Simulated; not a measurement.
## RbAu under strains and displacements

Method: DFT PBEsol, scalar-relativistic, plane waves, PAW.

Settings: cutoff 420 eV, Γ-centred mesh 10×10×10 on the computed 2-atom cell, Gaussian smearing of 0.05 eV; no spin polarisation.

Reference cell:

```xyz
2
Lattice="4.0980 0.0000 0.0000 0.0000 4.0980 0.0000 0.0000 0.0000 4.0980" Properties=species:S:1:pos:R:3 pbc="T T T"
Rb    2.0490    2.0490    2.0490
Au    0.0000    0.0000    0.0000
```

Each variant moves atoms of this cell by the vectors given, if any (Å), and then applies a symmetric strain (tensor components, Cartesian axes). The reference cell isn't relaxed at this level. Energies are per atom at zero smearing, counted from the lowest variant. Pressure is positive in compression.

1. strain (xx yy zz yz xz xy, %) 4.95 -4.05 -4.05 0.00 0.00 0.00
2. strain (xx yy zz yz xz xy, %) 2.18 0.19 1.20 0.00 0.00 0.15; moves: Rb1 (0.000, 0.000, -0.030); Au2 (0.000, 0.000, 0.030)
3. strain (xx yy zz yz xz xy, %) -1.69 -1.08 -1.52 -0.10 0.11 -0.50; moves: Rb1 (-0.066, -0.042, -0.062); Au2 (0.066, 0.042, 0.062)
4. strain (xx yy zz yz xz xy, %) 4.52 4.00 -0.14 1.30 3.00 -0.22; moves: Rb1 (0.147, 0.016, -0.028); Au2 (-0.147, -0.016, 0.028)
5. strain (xx yy zz yz xz xy, %) -2.70 -2.70 -2.70 0.00 0.00 0.00
6. strain (xx yy zz yz xz xy, %) -2.94 -2.60 -4.49 0.35 -1.79 -2.00; moves: Rb1 (-0.056, 0.010, 0.019); Au2 (0.056, -0.010, -0.019)
7. strain (xx yy zz yz xz xy, %) 2.32 2.32 2.32 0.00 0.00 0.00
8. strain (xx yy zz yz xz xy, %) 2.89 2.22 2.22 -1.00 -0.95 -0.95; moves: Rb1 (-0.009, 0.020, 0.020); Au2 (0.009, -0.020, -0.020)

```csv
variant,ΔE (meV/atom),P (GPa),largest force (eV/Å),gap on mesh (eV),space group
1,6.4,-0.42,0.00,0,P4/mmm
2,12.1,-1.16,0.05,0.22,P2
3,10.6,0.03,0.24,0.10,P1
4,46.5,-1.16,0.23,0.44,P1
5,0.0,0.47,0.00,0,Pm-3m
6,11.7,1.03,0.15,0,P1
7,21.1,-1.47,0.00,0.33,Pm-3m
8,23.6,-1.47,0.04,0.34,Cm
```

Spin-orbit coupling is left out, which matters for the bands of heavy elements.

Cost: 8 timed runs behind this (PBEsol single point; inputs of 2 atoms) took 2.2 to 33 s of wall time each (median 17 s), on one thread (processor not recorded). The program was a development build.
